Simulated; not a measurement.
# KTaO3: the effect of functional

Crystal: KTaO3.

```
Ta K O
1.0
     3.98830    0.00000    0.00000
     0.00000    3.98830    0.00000
     0.00000    0.00000    3.98830
Ta K O
1 1 3
Cartesian
  0.0000 0.0000 0.0000
  1.9942 1.9942 1.9942
  0.0000 0.0000 1.9942
  0.0000 1.9942 0.0000
  1.9942 0.0000 0.0000
```

Alike in all runs:

| Item | Value |
| --- | --- |
| Program | unnamed code |
| Task | band structure |
| Potentials or basis | all-electron LAPW, scalar-relativistic |
| Cutoff | 432 eV (chosen from the basis error) |
| Basis error allowed | 0.002 eV/atom |
| k mesh | 7 × 7 × 7 |
| Occupations | fermi-dirac, width 0.05 eV |
| Spin | no spin polarisation |

```csv
functional,gap on the mesh (eV),pressure (GPa)
PBEsol,2.20,-0.4
LDA,?,?
r2SCAN,2.70,0.3
```

Problem. What does the run with functional LDA give?

Solution. gap on the mesh 2.14 eV; pressure -5.5 GPa.

Caveats: spin-orbit coupling is left out, which moves the levels of the heavy elements.

A k mesh can miss the band edges.

Runs at the PBE level aren't shown here.

Wall-clock times with 5 atoms in the input: LDA band structure, 25 s; PBEsol band structure, 28 s; r2SCAN band structure, 30 s. They ran on 4 threads of Intel Xeon at 2.5 GHz (Skylake/Cascade Lake). This isn't a like-for-like benchmark. The hosts were shared with other jobs. The program was a development build.
